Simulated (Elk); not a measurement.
## CsAu under changes of volume

One of the cells (39.372 Å³/atom); the others are scaled copies at fixed shape and fractional positions:

```xyz
2
Lattice="4.2862 0.0000 0.0000 0.0000 4.2862 0.0000 0.0000 0.0000 4.2862" Properties=species:S:1:pos:R:3 pbc="T T T"
Au    0.0000    0.0000    0.0000
Cs    2.1431    2.1431    2.1431
```

| Item | Value |
| --- | --- |
| Program | Elk 11.2.3 (patched build) |
| Functional | PBE |
| Potentials or basis | APW+lo converged |
| rgkmax | 10 |
| k mesh | 6 × 6 × 6 |
| Occupations | fermi-dirac, width 0.05 eV |
| Spin | no spin polarisation |

```csv
volume (Å³/atom),energy over the lowest point (meV/atom),gap on the mesh (eV)
36.284,?,?
37.056,21.17,0.92
37.828,14.04,0.95
39.372,4.41,1.01
40.144,1.64,1.04
40.916,0.00,1.06
```

What does the run at 36.284 Å³/atom give?

Energy over the lowest point 30.11 meV/atom; gap on the mesh 0.89 eV.

Worked out: A Birch-Murnaghan fit of order 3 (a polynomial in V^(-2/3)) to the other rows has its minimum at 41.76 Å³/atom, just outside them, with B0 = V·E''(V) = 10.5 GPa and B' = 4.7. It gives 30.10 meV/atom at 36.284 Å³/atom, against the run's 30.11. A straight line through the other rows of the gap, of slope 1.44 eV per unit of ln V, extrapolates to 0.89 eV, against the run's 0.89.

Energies are extrapolated to zero smearing.

Caveats: spin-orbit coupling is left out, which moves the levels of the heavy elements.

A mesh can miss the band edges.

Timing: 6 timed runs behind this (PBE equation of state; inputs of 2 atoms) took 25 to 28 s of wall time each (median 27 s), on 4 threads of Arm Neoverse V1. Launch command: `OMP_NUM_THREADS=4 elk`. The hosts were shared, so the times are rough.
